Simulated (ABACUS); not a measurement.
LaTe under changes of volume

One of the cells (33.324 Å³/atom); the others are scaled copies at fixed shape and fractional positions:

```xyz
2
Lattice="0.0000 3.2180 3.2180 3.2180 0.0000 3.2180 3.2180 3.2180 0.0000" Properties=species:S:1:pos:R:3 pbc="T T T"
La    0.0000    0.0000    0.0000
Te    3.2180    3.2180    3.2180
```

* Program: ABACUS 3.10.1
* Functional: PBE
* Potentials or basis: PseudoDojo NC SR 0.4.1 PBE standard
* Cutoff: 1510 eV
* Density cutoff: 6041 eV
* Basis: plane waves
* k mesh: 7 × 7 × 7
* Occupations: fermi-dirac, width 0.05 eV
* Spin: no spin polarisation

```tsv
volume (Å³/atom)	energy over the lowest point (meV/atom)	pressure (GPa)
31.325	45.40	5.7
31.991	?	?
32.658	11.37	2.6
33.324	3.15	1.4
33.991	0.00	0.2
34.657	1.39	-0.8
35.324	6.85	-1.8
```

Problem. What does the run at 31.991 Å³/atom give?

Solution. Energy over the lowest point 25.24 meV/atom; pressure 4.1 GPa.

Worked out: A Birch-Murnaghan fit of order 3 (a polynomial in V^(-2/3)) to the other rows has its minimum at 34.11 Å³/atom with B0 = V·E''(V) = 55 GPa and B' = 4.6. It gives 25.24 meV/atom at 31.991 Å³/atom, against the run's 25.24, and -dE/dV = 4.1 GPa, against 4.1.

Energies are extrapolated to zero smearing.

Cost: 7 timed runs behind this (PBE equation of state; inputs of 2 atoms) took 16 to 19 s of wall time each (median 18 s), on 4 MPI ranks of AMD EPYC 9R14 (Zen 4). Launch command: `OMP_NUM_THREADS=1 mpirun -np 4 abacus > log`. The hosts were shared with other jobs.
